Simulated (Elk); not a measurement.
**MoP: equation of state with PBEsol**

The system is MoP.

```
Mo P
1.0
     3.22300    0.00000    0.00000
    -1.61150    2.79120    0.00000
     0.00000    0.00000    3.19100
Mo P
1 1
Direct
  0.00000 0.00000 0.00000
  0.33333 0.66667 0.50000
```

```
Program             : Elk 11.2.3 (patched build)
Task                : equation of state
Functional          : PBEsol
Potentials or basis : APW+lo converged
rgkmax              : 10
k mesh              : 10 × 10 × 8
Occupations         : fermi-dirac, width 0.05 eV
Spin                : no spin polarisation
```

- Equilibrium volume: 14.13 Å³/atom
- Bulk modulus at fixed shape and positions: 242 GPa
- Pressure derivative of the bulk modulus: 4.4

Energy against volume, from the lowest point:
| volume (Å³/atom) | energy (meV/atom) |
| --- | --- |
| 13.492 | 23.35 |
| 13.779 | 6.63 |
| 14.066 | 0.00 |
| 14.353 | 2.42 |
| 14.640 | 12.96 |
| 14.927 | 30.75 |
| 15.214 | 55.04 |

All runs of the series together: 33 min on 2 threads of Arm Neoverse V2, with other jobs on the host.

Caveat: the cell was scaled at fixed shape and fractional positions, which overstates the stiffness of a crystal with free parameters, most of all of layers and chains.
